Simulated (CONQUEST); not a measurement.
Crystal: BaNiS2.

```xyz
8
Lattice="4.4300 0.0000 0.0000 0.0000 4.4300 0.0000 0.0000 0.0000 8.8930" Properties=species:S:1:pos:R:3 pbc="T T T"
Ba    2.2150    0.0000    7.1571
Ba    0.0000    2.2150    1.7359
Ni    2.2150    0.0000    3.6773
Ni    0.0000    2.2150    5.2157
S     2.2150    0.0000    1.3589
S     0.0000    2.2150    7.5341
S     2.2150    2.2150    4.4465
S     0.0000    0.0000    4.4465
```

| Property | Result |
| --- | --- |
| Program | CONQUEST 1.3 |
| Task | single point |
| Functional | PBE |
| Potentials or basis | PseudoDojo NC PBE, DZP, grid cutoff 150 Ha |
| k mesh | 6 × 6 × 3 |
| Occupations | fermi-dirac, width 0.05 eV |
| Spin | collinear spin, ferromagnetic start |
| Starting moments | [0.0, 0.0, 1.0, 1.0, 0.0, 0.0, 0.0, 0.0] μB |

On this cell: pressure 1.5 GPa; largest force 0.195 eV/Å; net moment 0.00 μB per cell; band gap on the k mesh none (metal or under the smearing width).

The same run follows on a disturbed copy (atoms moved at random, drawn with an rms of 0.05 Å):

```
Ba Ni S
1.0
     4.43000    0.00000    0.00000
     0.00000    4.43000    0.00000
     0.00000    0.00000    8.89300
Ba Ni S
2 2 4
Direct
  0.50065 0.98769 0.80154
  0.99178 0.51313 0.19752
  0.50238 0.00260 0.42092
  0.99802 0.48947 0.59109
  0.50092 0.00026 0.15350
  0.00557 0.49170 0.84864
  0.50067 0.50084 0.49770
  0.01093 0.00331 0.50069
```

**Question.** What changes?

**Answer.** The energy (extrapolated to zero smearing) moves by +7.1 meV/atom; pressure 1.7 GPa; largest force 0.756 eV/Å; net moment 0.00 μB per cell; band gap on the k mesh none (metal or under the smearing width).

Forces in eV/Å, atoms in the order of the input:
```
Ba   0.062  0.088  0.060
Ba   0.163 -0.218  0.109
Ni   0.131 -0.081 -0.740
Ni   0.066  0.263 -0.181
S   -0.102  0.159  0.338
S   -0.081 -0.026 -0.153
S    0.087  0.064  0.327
S   -0.315 -0.241  0.248
```

Stress tensor (GPa, compression positive):
```
 1.48 -0.05 -0.13
-0.05  1.84  0.13
-0.13  0.13  1.63
```

Caveats: the basis of atomic orbitals isn't converged, which shifts pressures, moduli and gaps.

Cost: of two timed runs behind this (PBE single point), the shorter took 10 min of wall time and the longer 17 min, on one thread of AMD EPYC 7B13 (Zen 3). Launch command: `OMP_NUM_THREADS=1 Conquest`. The hosts were shared with other jobs.
